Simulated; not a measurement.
# SrCd₂Sb₂, one cell by several methods

```xyz
5
Lattice="4.7090 0.0000 0.0000 -2.3545 4.0781 0.0000 0.0000 0.0000 7.8220" Properties=species:S:1:pos:R:3 pbc="T T T"
Sr    0.0000    0.0000    0.0000
Cd    0.0000    2.7187    4.9341
Cd    2.3545    1.3594    2.8879
Sb    0.0000    2.7187    1.9618
Sb    2.3545    1.3594    5.8602
```

Atom numbers follow the list: Sr1, Cd2, Cd3, Sb4, Sb5.

The cell is COD entry 7221362, as deposited and not checked against the literature; nothing was relaxed.

No spin–orbit coupling, which matters for the heavy atoms here.

Levels of theory: DFT, PBE, PAW with the program's default frozen-core files, scalar-relativistic; DFT, PBE, all-electron PAW with datasets made for the crystal, scalar-relativistic; DFT, PBE, all-electron LAPW, scalar-relativistic.

For PAW: a Γ-centred 9×9×5 k mesh, Fermi–Dirac smearing of 0.03 eV, cutoff 420 eV, no spin polarisation. The crystal-made all-electron datasets (AE datasets) take a cutoff of 240 eV at this cell. LAPW targets a basis error of 1 meV/atom. The runs share mesh, smearing and spin set-up. Plane-wave (PAW) pressures include the program's estimate of the Pulay term.

Stress and pressure are positive in compression.

Levels count from the top of the valence band.

```csv
quantity,PAW,AE datasets,LAPW
pressure (GPa),2.02,2.02,2.02
stress xx (GPa),2.16,2.16,2.17
stress zz (GPa),1.73,1.74,1.74
"force on Cd2, z (eV/Å)",0.019,0.019,0.019
"force on Sb4, z (eV/Å)",-0.154,-0.155,-0.155
band gap (eV),0.054,0.054,0.054
highest filled level at M (eV),-1.341,-1.341,-1.341
lowest empty level at M (eV),0.488,0.488,0.488
highest filled level at Γ (eV),0.000,0.000,0.000
lowest empty level at Γ (eV),0.225,0.226,0.226
highest filled level at L (eV),-1.065,-1.065,-1.065
lowest empty level at L (eV),0.975,0.976,0.976
```

PAW's pressure differs from the LAPW value by about 0.01 GPa or less.

Cost: 3 timed runs behind this (inputs of 5 atoms) took 33 to 95 s of wall time each, on 2 threads (processor not recorded). The program was a development build.
